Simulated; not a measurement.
## Epitaxial strain in Mo: moduli and critical thickness

Method: DFT PBE, scalar-relativistic, plane waves, PAW. Settings: 420 eV cutoff, 16×16×16 k-mesh, Gaussian smearing of 0.10 eV, no spin polarisation.

Starting point, cell and atoms relaxed:

```xyz
2
Lattice="3.1606 0.0000 0.0000 0.0000 3.1606 0.0000 0.0000 0.0000 3.1606" Properties=species:S:1:pos:R:3 pbc="T T T"
Mo    0.0000    0.0000    0.0000
Mo    1.5803    1.5803    1.5803
```

The a-b plane is strained alike in both directions, as on a substrate, while c and the atoms relax within the symmetry that the strain leaves. Stress is positive in compression; energies are free energies at the smearing used, per atom. In a metal the modulus and the response of c depend on the k mesh and the smearing, and in simple metals such as Al they can be off by tens of per cent.

```csv
strain (%),c (Å),σ in plane (GPa),ΔE (meV/atom)
-6.0,3.3427,33.12,195.58
-4.0,3.2655,22.25,86.46
-2.0,3.2064,11.04,21.41
+0.0,3.1606,0.01,0.00
+2.0,3.1189,-9.40,19.16
+4.0,3.0792,-17.34,72.82
+6.0,3.0365,-23.49,155.23
```

Task: Get the biaxial modulus twice, from the stresses and from the energies of the innermost pair.

Result: From stress: M = −Δσ/Δε = (11.04 − (-9.40)) / 0.040 = 511 GPa. Two in-plane directions each store σε/2, so the energy density is Mε²: M = (mean ΔE)/(V ε²) = 20.29 meV / (15.786 Å³ × 0.020²) × 0.16022 GPa Å³/meV = 515 GPa. The two agree.

Task: How well does Mε², with M from the stresses, predict the outermost points?

Result: 181.2 meV predicted against 195.6 computed at -6.0 %; 181.2 meV predicted against 155.2 computed at +6.0 %. Compression costs more than stretching, the usual sign of bonds that stiffen as they shorten.

Task: How does c respond, and up to what thickness can a film with 1 % or 2 % misfit stay coherent on a thick substrate?

Result: c answers with ε_c = −0.69 ε. In an isotropic solid that ratio is 2ν/(1 − ν), so ν = r/(2 + r) = 0.26. A film of thickness h stores Mε²h per area, 51.1 mJ/m² per nm at 1 %. The Matthews–Blakeslee balance for pure edge misfit dislocations, h = b/(8πf(1 + ν)) × (ln(h/b) + 1), with b taken as the in-plane vector a = 3.16 Å, solved by iteration, gives 3.4 nm at f = 1 % and 1.1 nm at 2 %. This is an isotropic estimate in which the moduli cancel; the real Burgers vector, glide system, anisotropy and slow kinetics can shift it by a factor of a few, mostly upward.

Wall time of the runs with 2 atoms in the input, where recorded: PBE single point, 4.3 s on one thread of Arm Neoverse V2; PBE cell relaxation (6 runs), 46 to 69 s each on one thread of Intel Xeon Platinum 8259CL (Skylake/Cascade Lake). Launch command: `dft run input.yaml --threads 1 --pin off --max-ram 2560MiB --backend cpu --events-out ev --progress --plain --runs-dir out`. The times give a sense of scale, and aren't a controlled comparison. The hosts were shared, and the program was a development build.
